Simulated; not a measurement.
## CrBr2: the effect of Hubbard term

The system is CrBr2.

```
Br Cr
1.0
     3.74467   -1.83106    0.00000
     3.74467    1.83106    0.00000
    -0.72685    0.00000    6.46595
Br Cr
2 1
Direct
  0.35423 0.35423 0.76677
  0.64577 0.64577 0.23323
  0.00000 0.00000 0.00000
```

The cell is a database's computed one.

Alike in all runs:

- Program: an electronic-structure code
- Task: projected density of states
- Functional: r2SCAN
- Potentials or basis: built-in PAW
- Cutoff: 500 eV (not typed: the program's choice for these potentials)
- k mesh: 8 × 8 × 4
- Occupations: fermi-dirac, width 0.05 eV
- Spin: collinear spin, ferromagnetic start
- Starting moments: [0.0, 0.0, 3.0] μB
- Hubbard projectors: ortho-atomic (the default)
- Double counting: fll (the default)

| Hubbard term | gap on the mesh (eV) | pressure (GPa) | largest force (eV/Å) |
| --- | --- | --- | --- |
| none | 1.07 | -0.7 | 0.10 |
| Cr d U = 1 eV | 1.50 | -0.3 | 0.05 |
| Cr d U = 2 eV | 1.86 | 0.1 | 0.09 |
| Cr d U = 3 eV | 2.17 | 0.5 | 0.16 |
| Cr d U = 4 eV | 2.44 | 0.9 | 0.24 |
| Cr d U = 5 eV | ? | ? | ? |
| Cr d U = 6 eV | 2.92 | 1.7 | 0.39 |
| Cr d U = 8 eV | 3.41 | 2.5 | 0.55 |

Q: What does the run with Hubbard term Cr d U = 5 eV give?

A: gap on the mesh 2.69 eV; pressure 1.3 GPa; largest force 0.32 eV/Å.

Worked out: A parabola through the other rows of the gap on the mesh, of slope 0.259 eV per eV there, gives 2.72 eV, against the run's 2.69. A straight line through the other rows of the pressure, of slope 0.4 GPa per eV, gives 1.3 GPa, against the run's 1.3. A parabola through the other rows of the largest force, of slope 0.0746 eV/Å per eV there, gives 0.29 eV/Å, against the run's 0.32.

Caveats: the magnetic or orbital state may not be the lowest; the PAW data sets come from PBE, with cores solved anew for the run's functional, which leaves a small shift of forces and pressure; the density of states is complete only up to the lowest level of the last band computed.

A k mesh can miss the band edges.

A gap of «none» marks a metal or a gap under the smearing width.

Run times: 8 timed runs behind this (inputs of 3 atoms) took 1.7 to 5.5 min of wall time each (median 2.2 min), on 2 threads of Arm Neoverse N1. Launch command: `dft run input.yaml --threads 2 --pin off --max-ram 5632MiB --backend cpu --events-out ev --progress --plain --runs-dir out`. The hosts were shared with other jobs. The program was a development build.
